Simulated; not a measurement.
## AlGaN2: distorted cells

Method: DFT PBEsol, scalar-relativistic, plane waves, PAW.

Cutoff 420 eV; k points 12×12×6 on the computed 4-atom cell (Γ-centred); Gaussian smearing, width 0.02 eV; no spin polarisation.

Reference cell:

```xyz
4
Lattice="3.1453 0.0000 0.0000 -1.5726 2.7239 0.0000 0.0000 0.0000 5.0969" Properties=species:S:1:pos:R:3 pbc="T T T"
Al    0.0000    0.0000    5.0931
Ga    1.5726    0.9080    2.5340
N     1.5726    0.9080    0.5699
N     0.0000    0.0000    3.2017
```

Each variant moves atoms of this cell by the vectors given, if any (Å), and then applies a symmetric strain (tensor components, Cartesian axes). The reference cell isn't relaxed at this level. Energies are per atom at zero smearing, counted from the lowest variant. Pressure is positive in compression.

1. strain (xx yy zz yz xz xy, %) 2.76 2.76 4.26 0.00 0.00 0.00; moves: Al1 (0.000, 0.000, -0.032); Ga2 (0.000, 0.000, 0.079); N3 (0.000, 0.000, 0.031); N4 (0.000, 0.000, -0.078)
2. strain (xx yy zz yz xz xy, %) -3.78 -3.78 -2.28 0.00 0.00 0.00; moves: Al1 (0.000, 0.000, -0.008); Ga2 (0.000, 0.000, -0.027); N3 (0.000, 0.000, -0.015); N4 (0.000, 0.000, 0.051)
3. strain (xx yy zz yz xz xy, %) -1.24 -1.24 -7.24 0.00 0.00 0.00; moves: Al1 (0.000, 0.000, 0.040); Ga2 (0.000, 0.000, -0.045); N3 (0.000, 0.000, 0.137); N4 (0.000, 0.000, -0.133)
4. strain (xx yy zz yz xz xy, %) 2.67 2.67 -6.33 0.00 0.00 0.00; moves: Al1 (0.000, 0.000, 0.100); Ga2 (0.000, 0.000, -0.048); N3 (0.000, 0.000, -0.046); N4 (0.000, 0.000, -0.005)
5. strain (xx yy zz yz xz xy, %) -4.72 -4.72 -1.72 0.00 0.00 0.00; moves: Al1 (0.000, 0.000, 0.021); Ga2 (0.000, 0.000, 0.081); N3 (0.000, 0.000, -0.019); N4 (0.000, 0.000, -0.084)

| result | ΔE (meV/atom) | P (GPa) | largest force (eV/Å) | gap on mesh (eV) |
| --- | --- | --- | --- | --- |
| A | 9.7 | -14.38 | 1.63 | 1.99 |
| B | 5.2 | 3.20 | 2.81 | 2.70 |
| C | 0.0 | 24.26 | 1.54 | 3.35 |
| D | 224.7 | 32.40 | 8.36 | 3.35 |
| E | 91.4 | 32.40 | 2.45 | 3.64 |

Task: Which variant gave which result?

Result: A is 1, B is 4, C is 2, D is 3, E is 5.

Timing: 5 timed runs behind this (PBEsol single point; inputs of 4 atoms) took 12 to 19 s of wall time each (median 15 s), on one thread (processor not recorded). Launch command: `dft run input.yaml --threads 1 --pin off --max-ram 1331MiB --backend cpu --events-out ev --progress --plain --runs-dir out`. The program was a development build.
